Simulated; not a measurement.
Clean, relaxed (001) surface of BN, space group P6_3/mmc (No. 194) (top face towards +c; held atoms: 1, 2, 3, 4, 5, 6, 7, 8, 9, 10, 11, 12, 13, 14, 15, 16, 17, 18):

```yaml
crystal:
  lattice:
    - [7.51931, 0.00000, 0.00000]
    - [-3.75966, 6.51192, 0.00000]
    - [0.00000, 0.00000, 19.30842]
  atoms:
    - { symbol: B, position: [0.22222, 0.11111, 0.41433] }
    - { symbol: B, position: [0.22222, 0.44444, 0.41433] }
    - { symbol: B, position: [0.22222, 0.77778, 0.41433] }
    - { symbol: B, position: [0.55556, 0.11111, 0.41433] }
    - { symbol: B, position: [0.55556, 0.44444, 0.41433] }
    - { symbol: B, position: [0.55556, 0.77778, 0.41433] }
    - { symbol: B, position: [0.88889, 0.11111, 0.41433] }
    - { symbol: B, position: [0.88889, 0.44444, 0.41433] }
    - { symbol: B, position: [0.88889, 0.77778, 0.41433] }
    - { symbol: N, position: [0.11111, 0.22222, 0.41433] }
    - { symbol: N, position: [0.11111, 0.55556, 0.41433] }
    - { symbol: N, position: [0.11111, 0.88889, 0.41433] }
    - { symbol: N, position: [0.44444, 0.22222, 0.41433] }
    - { symbol: N, position: [0.44444, 0.55556, 0.41433] }
    - { symbol: N, position: [0.44444, 0.88889, 0.41433] }
    - { symbol: N, position: [0.77778, 0.22222, 0.41433] }
    - { symbol: N, position: [0.77778, 0.55556, 0.41433] }
    - { symbol: N, position: [0.77778, 0.88889, 0.41433] }
    - { symbol: B, position: [0.11111, 0.22222, 0.58916] }
    - { symbol: B, position: [0.11111, 0.55556, 0.58916] }
    - { symbol: B, position: [0.11111, 0.88889, 0.58916] }
    - { symbol: B, position: [0.44444, 0.22222, 0.58916] }
    - { symbol: B, position: [0.44444, 0.55556, 0.58916] }
    - { symbol: B, position: [0.44444, 0.88889, 0.58916] }
    - { symbol: B, position: [0.77778, 0.22222, 0.58916] }
    - { symbol: B, position: [0.77778, 0.55556, 0.58916] }
    - { symbol: B, position: [0.77778, 0.88889, 0.58916] }
    - { symbol: N, position: [0.22222, 0.11111, 0.58928] }
    - { symbol: N, position: [0.22222, 0.44444, 0.58928] }
    - { symbol: N, position: [0.22222, 0.77778, 0.58928] }
    - { symbol: N, position: [0.55556, 0.11111, 0.58928] }
    - { symbol: N, position: [0.55556, 0.44444, 0.58928] }
    - { symbol: N, position: [0.55556, 0.77778, 0.58928] }
    - { symbol: N, position: [0.88889, 0.11111, 0.58928] }
    - { symbol: N, position: [0.88889, 0.44444, 0.58928] }
    - { symbol: N, position: [0.88889, 0.77778, 0.58928] }
```

Computed with DFT PBE+D3(BJ), scalar-relativistic, plane waves, PAW. Cutoff 420 eV; k points 3×3×1 on the computed 41-atom cell (Γ-centred); Gaussian smearing, width 0.05 eV; no spin polarisation. A dipole correction removes the field between periodic images along c.

VOCl3 is put on the top face, one molecule per 49.0 Å², and relaxed from 3 starts; the cell is lengthened along c to keep the vacuum. E_ads is per molecule, from the clean relaxed slab and the free relaxed molecule; negative means bound; no zero-point or thermal terms, forces under 0.04 eV/Å, and the free molecule is spin-polarised where open-shell. Heights count from the highest slab atom. Δp counts per cell along +c.

```json
{"start": "upright, lowest atom Cl over a hollow B-N site", "E_ads (eV)": "-0.46", "molecule": "whole", "lowest atom's height (Å)": "3.02", "shortest contact": "O–N 3.30 Å", "Δp (e·Å)": "+0.017"}
{"start": "heteroatom down, lowest atom O over a hollow B-N site", "E_ads (eV)": "-0.33", "molecule": "whole", "lowest atom's height (Å)": "2.74", "shortest contact": "O–B 3.11 Å", "Δp (e·Å)": "+0.090"}
{"start": "flat, lowest atom O over a top N site", "E_ads (eV)": "-0.29", "molecule": "whole", "lowest atom's height (Å)": "2.90", "shortest contact": "O–N 2.96 Å", "Δp (e·Å)": "+0.107"}
```

Each end is the local minimum that its start leads to.

Wall times, where recorded: PBE+D3(BJ) cell relaxation (4 atoms), 2.4 s; PBE+D3(BJ) single point (3 runs, 5 to 41 atoms), 2 to 12 s each; PBE+D3(BJ) relaxation (4 runs, 36 to 41 atoms), 16 s to 3 min each. They ran on 4 threads of AMD EPYC 9R45 (Zen 5) or Arm Neoverse V2. Launch command of the longest: `dft run input.yaml --threads 4 --pin off --max-ram 10240MiB --backend cpu --events-out ev --progress --plain --runs-dir out`. The times give a sense of scale, and aren't a controlled comparison. The hosts were shared, so the times are rough. The program was a development build.
